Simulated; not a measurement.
Starting structure of a cell relaxation (symmetry kept):

```cif
data_structure
_symmetry_space_group_name_H-M 'P 1'
_symmetry_Int_Tables_number 1
_cell_length_a 3.9360
_cell_length_b 3.9360
_cell_length_c 3.9360
_cell_angle_alpha 90.000
_cell_angle_beta 90.000
_cell_angle_gamma 90.000
_cell_volume 60.98
loop_
_atom_site_label
_atom_site_type_symbol
_atom_site_fract_x
_atom_site_fract_y
_atom_site_fract_z
_atom_site_occupancy
Rb1 Rb 0.00000 0.00000 0.00000 1
Cl1 Cl 0.50000 0.50000 0.50000 1
```

All numbers below come from DFT r2SCAN, scalar-relativistic, plane waves, PAW.

Cutoff 500 eV; k points 6×6×6 on the computed 2-atom cell (Γ-centred); Gaussian smearing, width 0.02 eV; no spin polarisation.

Q: What does it relax to?

A: The volume goes down by 0.04 Å³/atom to 30.45 Å³/atom, and the energy changes by under 0.1 meV/atom. Final structure:
```yaml
crystal:
  lattice:
    - [3.93430, 0.00000, 0.00000]
    - [0.00000, 3.93430, 0.00000]
    - [0.00000, 0.00000, 3.93430]
  atoms:
    - { symbol: Rb, position: [0.00000, 0.00000, 0.00000] }
    - { symbol: Cl, position: [0.50000, 0.50000, 0.50000] }
```

Course of the relaxation (steps run on the plane waves of an earlier cell, and the basis is chosen afresh near the end, so energy and pressure can step there; trial steps that raised the energy were taken back; energies are free energies):

```tsv
step	P (GPa)	V (Å³/atom)
1	-0.05	30.49
2	-0.03	30.45
3	-0.03	30.45
```

Cost: 1 run of about 0.12 core-minutes, on Arm Neoverse V2 (shared hosts).